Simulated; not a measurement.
**CuNi3: zone-centre modes**

Computed with DFT PBE, scalar-relativistic, plane waves, PAW. Cutoff 420 eV, 18×18×18 k-points (Γ-centred), Gaussian smearing of 0.20 eV. Collinear spin, site moments 0.0, 0.5, 0.5, 0.6 μB. Phonons by linear response, acoustic sum rule imposed.

Equilibrium structure at this level:
```yaml
crystal:
  lattice:
    - [-1.77345, 1.77345, 3.53712]
    - [1.77345, -1.77345, 3.53712]
    - [1.77345, 1.77345, -3.53712]
  atoms:
    - { symbol: Cu, position: [0.00000, 0.00000, 0.00000] }
    - { symbol: Ni, position: [0.75000, 0.25000, 0.50000] }
    - { symbol: Ni, position: [0.25000, 0.75000, 0.50000] }
    - { symbol: Ni, position: [0.50000, 0.50000, 0.00000] }
```

It was relaxed at this level from a Materials Project cell. In a metal, frequencies depend on the k mesh and the smearing, soft modes most.

Problem. Is this structure stable against zone-centre distortions?

Solution. Yes, at Γ: no optical mode is imaginary. Strains and other wave vectors aren't tested by this run.

Problem. List the optical modes at Γ (i marks imaginary ones).

Solution.
| frequency (cm⁻¹) | degeneracy |
| --- | --- |
| 196 | 1 |
| 202 | 2 |
| 208 | 1 |
| 235 | 2 |
| 245 | 2 |
| 278 | 1 |

Timing: a run of the PBE phonon calculation behind this took 35 min on 4 threads of Arm Neoverse V1, with a peak memory of 5.4 GiB. Command: `dft run input.yaml --threads 4 --pin off --max-ram 8192MiB --backend cpu --events-out ev --progress --plain --runs-dir out`. The host was shared with other jobs. The program was a development build.
